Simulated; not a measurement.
The system is GdAl2.

```xyz
6
Lattice="0.0000 3.9422 3.9422 3.9422 0.0000 3.9422 3.9422 3.9422 0.0000" Properties=species:S:1:pos:R:3 pbc="T T T"
Gd    1.9711    1.9711    1.9711
Gd    0.0000    0.0000    0.0000
Al    2.9566    2.9566    4.9277
Al    2.9566    4.9277    2.9566
Al    4.9277    2.9566    2.9566
Al    4.9277    4.9277    4.9277
```

The cell comes from a database or a generator and needn't be the stable form of this composition.

Alike in all runs: program unnamed; functional PBE; potentials or basis built-in PAW; cutoff 420 eV (not typed: the program's choice for these potentials); k mesh 6 × 6 × 6; occupations fermi-dirac, width 0.05 eV.

Question: Only the start or the spin constraint differs. Which run ends lowest in energy?
A. collinear spin, ferromagnetic start of up to 7 μB
B. no spin polarisation
C. collinear spin, random start of up to 6.75 μB
D. collinear spin, antiferromagnetic start of up to 7 μB
E. collinear spin, ferrimagnetic start of up to 7 μB

Answer: A.

```tsv
start	free energy over the lowest (meV/atom)	net moment (μB)	site or absolute moments (μB)	gap
no spin polarisation	2437.5	-	-	none (metal or under the smearing width)
collinear spin, ferromagnetic start of up to 7 μB	0.0	14.70	Gd +7.15; Al -0.02	none (metal or under the smearing width)
collinear spin, random start of up to 6.75 μB	9.2	0.00	Gd +7.07, -7.07; Al +0.00	none (metal or under the smearing width)
collinear spin, antiferromagnetic start of up to 7 μB	9.2	0.00	Gd +7.07, -7.07; Al -0.00	none (metal or under the smearing width)
collinear spin, ferrimagnetic start of up to 7 μB	9.2	0.00	Gd +7.07, -7.07; Al +0.00	none (metal or under the smearing width)
```

The spin-polarised runs without a constraint all converged, yet they end up to 9 meV/atom apart: a converged run can sit in a state that isn't the lowest. Allowing spin polarisation gains 2437 meV/atom. A still lower state may exist.

Caveats: without U or exact exchange the f levels are misplaced, which can close gaps and shift moments and volumes; spin-orbit coupling is left out, which moves the levels of the heavy elements (some runs); the magnetic or orbital state may not be the lowest (some runs).

Cost: 5 timed runs behind this (PBE single point; inputs of 6 atoms) needed 2.2 to 10 s of wall time each (median 8.7 s), on 2 threads of Arm Neoverse V2. Launch command: `dft run input.yaml --threads 2 --pin off --max-ram 5632MiB --backend cpu --events-out ev --progress --plain --runs-dir out`. The hosts were shared, and the program was a development build.
